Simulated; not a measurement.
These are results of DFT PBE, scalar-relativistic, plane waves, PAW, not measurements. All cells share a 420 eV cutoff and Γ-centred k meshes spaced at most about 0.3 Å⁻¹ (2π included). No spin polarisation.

These are static total energies at zero pressure.

Two forms of SnCl2 were relaxed alike.

A.

```
Sn Cl
1.0
     2.15351    1.24333    6.47304
    -2.15351    1.24333    6.47304
     0.00000   -2.48666    6.47304
Sn Cl
1 2
Direct
  0.00000 0.00000 0.00000
  0.74280 0.74280 0.74280
  0.25720 0.25720 0.25720
```

B.

```
Sn Cl
1.0
     8.13671    0.00000    0.00000
     0.00000    4.30377    0.00000
     0.00000    0.00000   10.50762
Sn Cl
4 8
Direct
  0.77227 0.75000 0.54404
  0.22773 0.25000 0.45596
  0.72773 0.25000 0.04404
  0.27227 0.75000 0.95596
  0.50733 0.25000 0.86251
  0.14508 0.25000 0.08878
  0.00733 0.25000 0.63749
  0.49267 0.75000 0.13749
  0.85492 0.75000 0.91122
  0.35492 0.75000 0.58878
  0.64508 0.25000 0.41122
  0.99267 0.75000 0.36251
```

Question: Which would you expect to be lower, and how large is the difference?

Answer: B is lower, by 26 meV/atom. A has the cadmium chloride type, space group R-3m (No. 166), 34.7 Å³/atom and a gap of 2.34 eV on its mesh; B has space group Pnma (No. 62), 30.7 Å³/atom and a gap of 3.13 eV. Counting Cl atoms around Sn (those within 1.25 times the shortest such distance or 1.15 times the sum of covalent radii, 1.27 where that leaves under three; a plus sign parts nearer from farther groups; the shortest distance is added where it exceeds 1.18 times the sum of covalent radii), A has Sn 6 from 2.9 Å and B has Sn 3+2. In A, around Sn lie 6 Cl at 2.89 Å; around Cl lie 3 Sn at 2.89 Å. In B, Sn has 3 Cl at 2.62–2.77 Å, 2 Cl at 3.04 Å and 1 Cl at 3.43 Å; Cl on its first site has 1 Sn at 2.62 Å and 2 Sn at 3.04 Å; Cl on its second site is surrounded by 2 Sn at 2.77 Å and 1 Sn at 3.43 Å. Origin: A, invented; B, reached from a cell as deposited in COD, among other starts. Shaken at random and relaxed again, B came back.

No dispersion correction is applied, so the spacing and binding between layers, chains or molecules are poorly described (R-3m, Pnma), and this can change margins and order among such cells. Kohn–Sham gaps at this level usually fall short of measured ones. Cells without such a test can be saddle points.
